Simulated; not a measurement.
Theory: DFT PBE, scalar-relativistic, plane waves, PAW.

Levels along Γ–X–P–N–Γ–M–S | S0–Γ | X–R | G–M, in eV from a zero inside the gap, sorted by energy at each point. Points in fractions of the primitive reciprocal vectors: Γ (0.000 0.000 0.000), X (0.000 0.000 0.500), P (0.250 0.250 0.250), N (0.000 0.500 0.000), M (0.500 0.500 -0.500), S (0.349 0.651 -0.349), S0 (-0.349 0.349 0.349), R (-0.198 0.198 0.500), G (0.500 0.500 -0.198).
```csv
point,"k (1/Å, with 2π)",band 43,band 44,band 45,band 46,band 47,band 48,band 49
Γ,0.000,-2.39,-1.18,-1.18,-0.82,0.86,1.67,1.99
-,0.366,-2.00,-1.58,-1.35,-1.29,1.38,1.65,2.71
X,0.732,-1.62,-1.62,-1.07,-1.07,1.07,1.07,3.00
-,0.895,-1.56,-1.56,-1.18,-1.18,1.14,1.14,2.94
P,1.058,-1.40,-1.40,-1.38,-1.38,1.21,1.21,2.87
-,1.316,-1.69,-1.53,-1.34,-1.13,1.22,1.28,2.97
N,1.575,-1.80,-1.70,-1.35,-1.10,1.36,1.48,3.03
-,1.881,-2.21,-1.72,-1.29,-1.00,1.31,1.69,2.54
Γ,2.187,-2.39,-1.18,-1.18,-0.82,0.86,1.67,1.99
-,2.512,-2.53,-1.73,-1.30,-1.30,1.10,1.41,2.77
M,2.838,-2.58,-2.58,-1.18,-1.18,0.82,0.82,2.24
-,2.994,-2.49,-2.15,-1.26,-1.10,0.85,0.95,2.25
S,3.151,-2.25,-1.67,-1.46,-0.94,0.98,1.23,2.30
S0,3.151,-2.25,-1.67,-1.46,-0.94,0.98,1.23,2.30
-,3.512,-2.00,-1.62,-1.47,-1.06,1.40,1.78,2.55
Γ,3.873,-2.39,-1.18,-1.18,-0.82,0.86,1.67,1.99
X,3.873,-1.62,-1.62,-1.07,-1.07,1.07,1.07,3.00
-,4.018,-1.67,-1.67,-1.09,-1.09,1.11,1.11,3.10
R,4.163,-1.79,-1.79,-1.14,-1.14,1.15,1.15,3.03
G,4.163,-1.79,-1.79,-1.14,-1.14,1.15,1.15,3.03
-,4.384,-2.16,-2.16,-1.18,-1.18,0.97,0.97,2.51
M,4.605,-2.58,-2.58,-1.18,-1.18,0.82,0.82,2.24
```

The cell has space group I-42d, 6 atoms and 92 electrons in the valence of the PAW potentials, and holds 2 elements, among them Ge; it is relaxed at this level.

Cutoff 420 eV, k mesh 6×6×6. No spin polarisation.

Which material gives these bands?

GeSe2, conventional cell a = 6.070 Å, b = 6.070 Å, c = 9.648 Å, α = 90.00°, β = 90.00°, γ = 90.00°. Other compounds weren't ruled out.

It was relaxed from a cell as deposited in COD.

Wall time of the runs with 6 atoms in the input, where recorded: PBE cell relaxation, 60 s; PBE single point, 1.9 min. They ran on one thread of Intel Xeon 6975P-C (Granite Rapids). Launch command: `dft run input.yaml --threads 1 --pin off --max-ram 2560MiB --backend cpu --events-out ev --progress --plain --runs-dir out`. The times give a sense of scale, and aren't a controlled comparison. The hosts were shared with other jobs. The program was a development build.
